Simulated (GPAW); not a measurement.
Crystal: Ru.

```xyz
2
Lattice="2.7058 0.0000 0.0000 -1.3529 2.3433 0.0000 0.0000 0.0000 4.2819" Properties=species:S:1:pos:R:3 pbc="T T T"
Ru    1.3529    0.7811    3.2114
Ru    0.0000    1.5622    1.0705
```

```yaml
Program: GPAW 26.7.0
Task: relaxation of cell and atoms
Functional: PBEint
Potentials_or_basis: PAW data sets generated in the run's folder for this functional
Cutoff: 600 eV
Basis: pw
k_mesh: 8 × 8 × 5
Occupations: fermi-dirac, width 0.05 eV
Spin: no spin polarisation
```

At the start: pressure -5.3 GPa; volume 13.57 Å³/atom.

Question: How do energy, volume and symmetry change on relaxing?

Answer: Over 3 steps the energy falls by 3.3 meV/atom and the volume is 13.35 Å³/atom (-1.6 %); space group P6_3/mmc (No. 194, to 0.05 Å).

Step by step:
```csv
step,energy change (eV),largest force (eV/Å),pressure (GPa),volume (Å³)
1,0.0000,0.0000,-5.32,27.15
2,-0.0057,0.0000,-2.22,26.89
3,-0.0066,0.0000,0.06,26.71
```

Final structure:
```xyz
2
Lattice="2.6919 0.0000 0.0000 -1.3459 2.3312 0.0000 0.0000 0.0000 4.2556" Properties=species:S:1:pos:R:3 pbc="T T T"
Ru    1.3459    0.7771    3.1917
Ru    0.0000    1.5542    1.0639
```

Caveat: the real-space grid changes only in steps as the cell moves.

Cost: the PBEint cell relaxation behind this (2 atoms in its input) needed 42 s of wall time on one thread of Intel Xeon Platinum 8488C (Sapphire Rapids). The host was shared with other jobs, which can slow a run.
